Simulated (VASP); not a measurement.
SmAg in VASP: convergence with k mesh

Input of the first run (k mesh 2 × 2 × 2); the others differ in this setting and in those tied to it:

The input INCAR:

```
SYSTEM = SmAg
ALGO = Normal ; EDIFF = 1E-6
ENCUT = 600 ; GGA = PE
ISIF = 2 ; ISMEAR = 1
ISPIN = 2 ; LASPH = .True.
LCHARG = .False. ; LMAXMIX = 6
LORBIT = 11 ; LREAL = .False.
LWAVE = .False. ; MAGMOM = 5 0
NELM = 150 ; PREC = Accurate
SIGMA = 0.1
```

The input KPOINTS:

```
k-points
0
Gamma
  2 2 2
  0 0 0
```

Contents of POSCAR:

```
SmAg
1.0
    3.6730000000      0.0000000000      0.0000000000
    0.0000000000      3.6730000000      0.0000000000
    0.0000000000      0.0000000000      3.6730000000
Sm Ag
1 1
Direct
    0.5000000000      0.5000000000      0.5000000000
    0.0000000000      0.0000000000      0.0000000000
```

Potentials or basis: VASP PAW PBE potentials, release 64 (Sm_3, Ag_pv), 4f in core.

The run is started by

```sh
$ cat potpaw_PBE.64/Sm_3/POTCAR potpaw_PBE.64/Ag_pv/POTCAR > POTCAR
$ mpirun -np 1 vasp_std > vasp.out
```

Hardware: 1 thread of Intel(R) Xeon(R) 6975P-C (Granite Rapids), with other jobs on the host.

| k mesh | energy less the tightest run, at zero smearing (meV/atom) | pressure (GPa) | largest site moment (μB) | SCF cycles | CPU time (s) | peak memory (GiB) |
| --- | --- | --- | --- | --- | --- | --- |
| 2 × 2 × 2 | -222.51 | -2.79 | 0.30 | 14 | 9.1 | 0.18 |
| 3 × 3 × 3 | 102.00 | 2.69 | 0.19 | 16 | 8.9 | 0.19 |
| 4 × 4 × 4 | -8.26 | 0.89 | 0.06 | 18 | 16 | 0.19 |
| 5 × 5 × 5 | -2.41 | 2.36 | 0.01 | 14 | 13 | 0.19 |
| 7 × 7 × 7 | 11.21 | 2.08 | 0.00 | 14 | 21 | 0.21 |
| 8 × 8 × 8 | -4.62 | 1.90 | 0.00 | 14 | 36 | 0.23 |
| 10 × 10 × 10 | 2.95 | 2.30 | 0.00 | 15 | 58 | 0.26 |
| 12 × 12 × 12 | 0.00 | 2.01 | 0.00 | 15 | 82 | 0.31 |

Against the tightest run, the largest site moment stays within 0.02 μB from 5 × 5 × 5 on. Not settled before the last step: the energy (to 1 meV/atom), the pressure (to 0.1 GPa). Meshes of other sizes hit other points, so gaps and Fermi surfaces needn't settle smoothly. The tightest run that finished is the yardstick and may itself not be fully converged.

Caveat, for the tightest run too: the magnetic or orbital state may not be the lowest; spin-orbit coupling is left out, which moves the levels of the heavy elements; the 4f electrons are frozen in the core as for a trivalent ion, so they carry no moment and show no levels. The state reached can hang on the start; a lower one may exist.
